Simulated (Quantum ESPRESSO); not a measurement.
## TiRh under changes of volume

One of the cells (15.116 Å³/atom); the others are scaled copies at fixed shape and fractional positions:

```
Rh Ti
1.0
     3.11520    0.00000    0.00000
     0.00000    3.11520    0.00000
     0.00000    0.00000    3.11520
Rh Ti
1 1
Direct
  0.00000 0.00000 0.00000
  0.50000 0.50000 0.50000
```

The cell comes from a database or a generator and needn't be the stable form of this composition.

- Program: Quantum ESPRESSO 7.5
- Functional: r2SCAN
- Potentials or basis: SG15 PBE 1.2
- Cutoff: 952 eV
- Density cutoff: 3810 eV
- k mesh: 7 × 7 × 7
- Occupations: fermi-dirac, width 0.05 eV
- Spin: no spin polarisation

```tsv
volume (Å³/atom)	energy over the lowest point (meV/atom)	pressure (GPa)
14.209	8.93	7.0
14.511	?	?
14.813	0.00	-1.8
15.116	7.19	-5.6
15.418	21.08	-9.0
15.720	40.98	-12.0
16.023	66.28	-14.8
```

**Question.** What does the run at 14.511 Å³/atom give?

**Answer.** Energy over the lowest point 0.30 meV/atom; pressure 2.4 GPa.

Worked out: A Birch-Murnaghan fit of order 3 (a polynomial in V^(-2/3)) to the other rows has its minimum at 14.67 Å³/atom with B0 = V·E''(V) = 203 GPa and B' = 4.4. It gives 0.28 meV/atom at 14.511 Å³/atom, against the run's 0.30, and -dE/dV = 2.3 GPa, against 2.4.

Energies are extrapolated to zero smearing.

Caveats: the potentials were made for another functional, which shifts forces and pressure.

Run times: 7 timed runs behind this (r2SCAN single point; inputs of 2 atoms) took 2.8 to 3.5 min of wall time each (median 2.9 min), on 2 MPI ranks of Arm Neoverse V1. Launch command: `OMP_NUM_THREADS=1 mpirun -n 2 pw.x -nk 2 -in pw.in > pw.out`. The hosts were shared with other jobs.
